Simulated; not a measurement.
Calculated ¹¹B NMR of the central transition for Al₉Si₂BO₁₉

Cell: a computed structure from the Materials Project (it need not be an observed phase).

Space group Cm (No. 8); a = 15.1716, b = 5.7934, c = 7.6762 Å, β = 92.37°.

| site | Wyckoff | site symmetry | x | y | z |
| --- | --- | --- | --- | --- | --- |
| Al1 | 2a | m | 0.5507 | 0.0000 | 0.1672 |
| Al2 | 2a | m | 0.4382 | 0.0000 | 0.6857 |
| Al3 | 4b | 1 | 0.6218 | 0.7568 | 0.8361 |
| Al5 | 4b | 1 | 0.3824 | 0.2467 | 0.3499 |
| Al7 | 2a | m | 0.7468 | 0.0000 | 0.1472 |
| Al8 | 2a | m | 0.2044 | 0.0000 | 0.5074 |
| Al9 | 2a | m | 0.7029 | 0.0000 | 0.5032 |
| Si10 | 2a | m | 0.2955 | 0.0000 | 0.0036 |
| Si11 | 2a | m | 0.0492 | 0.0000 | 0.1811 |
| B | 2a | m | 0.9765 | 0.0000 | 0.6367 |
| O13 | 2a | m | 0.5490 | 0.0000 | 0.7630 |
| O14 | 2a | m | 0.4555 | 0.0000 | 0.2903 |
| O15 | 2a | m | 0.6858 | 0.0000 | 0.9443 |
| O16 | 2a | m | 0.3188 | 0.0000 | 0.4538 |
| O17 | 2a | m | 0.9507 | 0.0000 | 0.2641 |
| O18 | 2a | m | 0.0498 | 0.0000 | 0.7479 |
| O19 | 2a | m | 0.1919 | 0.0000 | 0.9269 |
| O20 | 2a | m | 0.8057 | 0.0000 | 0.3922 |
| O21 | 4b | 1 | 0.5531 | 0.7309 | 0.0550 |
| O23 | 4b | 1 | 0.4390 | 0.2904 | 0.5795 |
| O25 | 4b | 1 | 0.3090 | 0.2302 | 0.1331 |
| O27 | 4b | 1 | 0.6870 | 0.7539 | 0.6282 |
| O29 | 2a | m | 0.3649 | 0.0000 | 0.8531 |
| O30 | 2a | m | 0.6513 | 0.0000 | 0.2907 |
| O31 | 2a | m | 0.1254 | 0.0000 | 0.3334 |

One atom of each set is listed; the run and its k-mesh use a cell of 31 atoms with edges of 8.12, 8.12, 7.68 Å.

The numbers come from a DFT calculation (PBE, plane waves and PAW, scalar-relativistic, 420 eV cutoff, Γ-centred 4×4×3 k-points, Fermi–Dirac smearing 0.02 eV).

¹¹B has I = 3/2 and Q = 40.59 mb (Pyykkö 2018); at 11.7 T its Larmor frequency is ν₀ = 159.9 MHz. Only the quadrupole interaction is simulated: positions count from each site's isotropic chemical shift, and J coupling is left out, as are shift anisotropy and dipolar coupling, which fast spinning averages.

Simulated pattern of one B site (fast magic-angle spinning, Gaussian broadening 0.06 kHz):

```
offset (kHz)  height
      -2.242       0
      -2.188       0
      -2.133       4
      -2.078       6
      -2.024       6
      -1.969       6
      -1.914       6
      -1.860       6
      -1.805       7
      -1.751       7
      -1.696       7
      -1.641       7
      -1.587       7
      -1.532       7
      -1.477       8
      -1.423      23
      -1.368      51
      -1.313      74
      -1.259      81
      -1.204      61
      -1.149      52
      -1.095      48
      -1.040      45
      -0.985      44
      -0.931      43
      -0.876      43
      -0.822      43
      -0.767      44
      -0.712      46
      -0.658      47
      -0.603      50
      -0.548      55
      -0.494      62
      -0.439      79
      -0.384     100
      -0.330      81
      -0.275      61
      -0.220      20
      -0.166       1
      -0.111       0
```

Problem. Which |C_Q| and η does the pattern imply?

Solution. The pattern spans 1.91 kHz before broadening and its centre of gravity is at -0.860 kHz, which fixes P_Q; the places of the horns and steps fix η. That gives P_Q = 2.34 MHz, |C_Q| = 2.34 MHz and η = 0.12. The sign of C_Q can't be read from the pattern.

At B V_zz stands upright on the plane through its three neighbours (within 2°).

Time and hardware: the run behind this (31 atoms in its input) took 2.2 min of wall time on one thread of Arm Neoverse V1. The command was `dft run input.yaml --threads 1 --pin off --max-ram 2560MiB --backend cpu --events-out ev --progress --plain --runs-dir out`. The host was shared, so the time is rough. The program was a development build.
